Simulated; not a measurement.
# TiRu: pressure against volume per atom

Periodic Kohn-Sham DFT of a crystal at fixed atoms; pressure and stress are positive in compression; the energy is the free energy less that of spherical unpolarised free atoms; site moments are those in the method's own spheres, positive along +z. The results are calculated, by an electronic-structure code.

Cell of the first row (space group Pm-3m, No. 221):
```
CELL_PARAMETERS angstrom
3.00440 0.00000 0.00000
0.00000 3.00440 0.00000
0.00000 0.00000 3.00440
ATOMIC_POSITIONS crystal
Ti 0.50000 0.50000 0.50000
Ru 0.00000 0.00000 0.00000
```

Settings of every row: method frozen-core PAW; functional PBEsol; relativity scalar; k mesh 12x12x12; filling fermi-dirac; smearing width 0.05 eV; wave cutoff 420 eV; paw set soft_2.

Atom start moment: 0 on all atoms.

Limits: PAW files made with PBE.

| row | volume per atom (Å³) | pressure (GPa) |
| --- | --- | --- |
| 1 | 13.559 | 10.55 |
| 2 | 13.848 | ? |
| 3 | 14.136 | -0.062 |
| 4 | 14.281 | -2.383 |
| 5 | 14.425 | -4.584 |
| 6 | 14.569 | -6.669 |
| 7 | 14.713 | -8.647 |
| 8 | 15.002 | -12.294 |
| 9 | 15.29 | -15.563 |

Question: what pressure should row 2 give?

Worked fit of pressure. Take u = (V_r/V)^(2/3) − 1 with V_r = 14.497 Å³ an atom, which is twice the finite (Eulerian) strain; such expansions in the strain, on which the Birch-Murnaghan equation of state is built, carry the rest volume and the bulk modulus. The shown rows have u = 0.0456, 0.01695, 0.01006, 0.00332, -0.0033, -0.00981, -0.02257, -0.03488. Least squares give pressure = −5.6417 + 314.931 × u + 879.06 × u² GPa; a straight line predicts inner rows, each left out in turn, worse (root mean square 0.45 against 0.0076 GPa). The rows lie off it by 0.003, -0.011, 0.002, 0.002, 0.002, 0.000, 0.008, -0.006 (root mean square 0.0055 GPa). The pressure vanishes at u = 0.0171, or V = 14.13 Å³ an atom, and there the bulk modulus at fixed shape and fractions is B = −V dP/dV = (2/3)(1 + u) dP/du = 234 GPa. The withheld row has u = 0.031, so the fit gives −5.6417 + 314.931 × (0.031) + 879.06 × (0.031)² = 4.966 GPa.

The calculation gave 4.965 GPa. The fit lies 0.001 GPa (0.0038 % of the column's range) above it, one unit of the last digit.

Timing: 9 timed runs behind this (inputs of 2 atoms) took 4.2 to 5.5 s of wall time each (median 5 s), on one thread of Arm Neoverse V1 or Arm Neoverse V2. Launch command of the longest: `dft run input.yaml --threads 1 --pin off --max-ram 2048MiB --backend cpu --events-out ev --progress --plain --runs-dir out`. The hosts were shared, and the program was a development build.
